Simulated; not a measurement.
# TaRu: equation of state with HSE06

The system is TaRu.

```
Ta Ru
1.0
     3.05300    0.00000    0.00000
     0.00000    3.05300    0.00000
     0.00000    0.00000    3.38900
Ta Ru
1 1
Direct
  0.50000 0.50000 0.50000
  0.00000 0.00000 0.00000
```

```
Program             : unnamed code
Task                : equation of state
Functional          : HSE06
Potentials or basis : built-in PAW
Cutoff              : 420 eV
Density cutoff      : 1680 eV
k mesh              : 6 × 6 × 6
Occupations         : fermi-dirac, width 0.05 eV
Spin                : no spin polarisation
```

The equilibrium volume is 15.58 Å³/atom. The bulk modulus at fixed shape and positions is 278 GPa. The pressure derivative of the bulk modulus is 4.4.

Energy against volume, from the lowest point:
```
volume (Å³/atom)  energy (meV/atom)
          14.846              31.77
          15.162               9.46
          15.478               0.00
          15.794               2.06
          16.110              14.46
          16.426              36.09
          16.742              66.03
```

All runs of the series together: 4.1 min on 2 threads of AMD EPYC 7R13 Processor (Zen 3), with other jobs on the host.

Caveat: the cell was scaled at fixed shape and fractional positions, which overstates the stiffness of a crystal with free parameters, most of all of layers and chains; the PAW data sets were made with another functional, which shifts forces and pressure a little. Spin-orbit coupling is left out, which matters for the levels of Ta.
